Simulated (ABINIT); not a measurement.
Crystal: Ge2Mo.

```
CELL_PARAMETERS angstrom
-1.66010 1.66010 4.09319
1.66010 -1.66010 4.09319
1.66010 1.66010 -4.09319
ATOMIC_POSITIONS crystal
Mo 0.00000 0.00000 0.00000
Ge 0.33833 0.33833 0.00000
Ge 0.66167 0.66167 0.00000
```

The cell comes from a database or a generator and needn't be the stable form of this composition.

```yaml
Program: ABINIT 10.8.3 (patched build)
Task: relaxation of cell and atoms
Functional: LDA
Potentials_or_basis: JTH PAW LDA v2.0
Cutoff: 599 eV
k_mesh: 8 × 8 × 8
Occupations: fermi-dirac, width 0.05 eV
Spin: no spin polarisation
```

At the start: pressure -5.3 GPa; volume 15.04 Å³/atom.

Q: How do energy, volume and symmetry change on relaxing?

A: Over 5 steps the energy falls by 7.9 meV/atom and the volume is 14.59 Å³/atom (-3.0 %); space group I4/mmm (No. 139, to 0.05 Å).

Step by step:
| step | energy change (eV) | largest force (eV/Å) | pressure (GPa) | volume (Å³) |
| --- | --- | --- | --- | --- |
| 1 | 0.0000 | 0.0359 | -5.33 | 45.12 |
| 2 | -0.0183 | 0.0136 | -2.51 | 44.39 |
| 3 | -0.0235 | 0.0438 | 0.15 | 43.75 |
| 4 | -0.0236 | 0.0315 | 0.05 | 43.77 |
| 5 | -0.0237 | 0.0066 | -0.01 | 43.78 |

Final structure:
```
Mo Ge
1.0
    -1.64046    1.64046    4.06702
     1.64046   -1.64046    4.06702
     1.64046    1.64046   -4.06702
Mo Ge
1 2
Direct
  0.00000 0.00000 0.00000
  0.33817 0.33817 0.00000
  0.66183 0.66183 0.00000
```

Run time: the LDA cell relaxation behind this (3 atoms in its input) needed 12 min on one thread of AMD EPYC 7R43 (Zen 3). Launch command: `abinit run.abi > log 2>&1`. The host was shared with other jobs, which can slow a run.
